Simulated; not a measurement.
**Lattice vibrations of AlRu at Γ**

These are results of DFT PBEsol, scalar-relativistic, plane waves, PAW, not measurements. Cutoff 420 eV, 14×14×14 k-points (Γ-centred), Fermi-Dirac smearing of 0.15 eV. No spin polarisation. Phonons by linear response, acoustic sum rule imposed.

Relaxed structure:
```yaml
crystal:
  lattice:
    - [2.97826, 0.00000, 0.00000]
    - [0.00000, 2.97826, 0.00000]
    - [0.00000, 0.00000, 2.97826]
  atoms:
    - { symbol: Al, position: [0.00000, 0.00000, 0.00000] }
    - { symbol: Ru, position: [0.50000, 0.50000, 0.50000] }
```

In a metal, frequencies and elastic constants depend on the k mesh and the smearing, soft modes and shear constants most.

Problem. Is this structure stable against zone-centre distortions?

Solution. Yes, at Γ: no optical mode is imaginary. Strains and other wave vectors aren't tested by this run.

Problem. List the optical modes at Γ (i marks imaginary ones).

Solution.
```csv
frequency (cm⁻¹),degeneracy
320,3
```

Cost: 1 run of about 0.41 core-minutes, on Intel Xeon Platinum 8259CL (Skylake/Cascade Lake) (shared hosts).